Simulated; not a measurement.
The system is MnBr2.

```
CELL_PARAMETERS angstrom
3.82000 0.00000 0.00000
-1.91000 3.30822 0.00000
0.00000 0.00000 6.19000
ATOMIC_POSITIONS crystal
Br 0.66667 0.33333 0.75000
Br 0.33333 0.66667 0.25000
Mn 0.00000 0.00000 0.00000
```

Alike in all runs: program unnamed; functional PBE; potentials or basis built-in PAW; cutoff 420 eV (not typed: the program's choice for these potentials); k mesh 8 × 8 × 5; occupations fermi-dirac, width 0.05 eV.

The same cell was started in several ways:

```tsv
start	free energy over the lowest (meV/atom)	net moment (μB)	site or absolute moments (μB)	gap
no spin polarisation	861.6	-	-	none (metal or under the smearing width)
collinear spin, ferromagnetic start of up to 4 μB	0.0	5.00	Br +0.11; Mn +4.42	1.43 eV
collinear spin, random start of up to 4.48 μB	0.0	5.00	Br +0.11; Mn +4.42	1.43 eV
```

Allowing spin polarisation gains 862 meV/atom. A still lower state may exist.

Caveats: odd divisions of the mesh miss points on the zone boundary, where band edges often lie, so the gap on the mesh can be too wide (some runs); an odd number of electrons without spin polarisation forces a metal (some runs); a magnetic or distorted state may lie lower (some runs); semilocal functionals often make such compounds metallic where correlation or magnetic order opens a gap, which also shifts bond lengths (some runs).

Time and hardware: 3 timed runs behind this (PBE single point; inputs of 3 atoms) needed 1.5 to 5.9 s of wall time each, on 2 threads of Arm Neoverse V2. Launch command: `dft run input.yaml --threads 2 --pin off --max-ram 5632MiB --backend cpu --events-out ev --progress --plain --runs-dir out`. The hosts were shared, so the times are rough. The program was a development build.
